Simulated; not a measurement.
ScBe5: competing structures

Computed with DFT PBE, scalar-relativistic, plane waves, PAW. All cells share a 420 eV cutoff and Γ-centred k meshes spaced at most 0.3 Å⁻¹ (0.19 for metals, 2π included).

These are static lattice energies at zero pressure. Only the structures computed here compete, so a lower one can exist. For metals, differences of a few meV/atom aren't resolved. No run is spin-polarised.

```json
{"#": "1", "started from": "database cell", "space group": "P6/mmm (No. 191)", "atoms": "6", "V (Å³/atom)": "10.4", "ΔE (meV/atom)": "0", "gap on mesh (eV)": "0.00"}
{"#": "2", "started from": "sites of a reported Be5Au cell", "space group": "F-43m (No. 216)", "atoms": "6", "V (Å³/atom)": "10.7", "ΔE (meV/atom)": "288", "gap on mesh (eV)": "0.00"}
```

The lowest structure: Space group P6/mmm (No. 191), hexagonal, a = 4.523 Å, c = 3.517 Å. Sc has 6 Be at 2.61 Å and 12 Be at 2.86 Å; around Be on Wyckoff site c (2 atoms of the primitive cell) lie 6 Be at 2.19 Å, 3 Be at 2.61 Å and 3 Sc at 2.61 Å; around Be on Wyckoff site g (3 atoms of the primitive cell) lie 8 Be at 2.19–2.26 Å. Its energy against the elements is -0.19 eV/atom. Energies over the elements count from the lowest elemental structures computed at the same level, with no empirical corrections.

```xyz
6
Lattice="4.5232 0.0000 0.0000 -2.2616 3.9172 0.0000 0.0000 0.0000 3.5169" Properties=species:S:1:pos:R:3 pbc="T T T"
Sc    0.0000    0.0000    0.0000
Be    0.0000    2.6115    0.0000
Be    2.2616    1.3057    0.0000
Be    2.2616    0.0000    1.7584
Be    1.1308    1.9586    1.7584
Be   -1.1308    1.9586    1.7584
```

The second: Space group F-43m (No. 216), cubic, a = 6.357 Å. Around Sc lie 16 Be at 2.63–2.75 Å; Be on Wyckoff site e (4 atoms of the primitive cell) has 6 Be at 2.23–2.27 Å, 3 Sc at 2.63 Å and 3 Be at 2.64 Å; Be on Wyckoff site d (1 atom of the primitive cell) has 12 Be at 2.64 Å and 4 Sc at 2.75 Å.

Time and hardware: 6 of the runs behind this (inputs of 2 to 6 atoms) took 4 to 30 s of wall time each (median 21 s), on 1 to 4 threads of Arm Neoverse V2 (where recorded). Launch command of the longest: `dft run input.yaml --threads 1 --pin off --max-ram 2560MiB --backend cpu --events-out ev --progress --plain --runs-dir out`. Some hosts were shared, so the times are rough. The program was a development build.
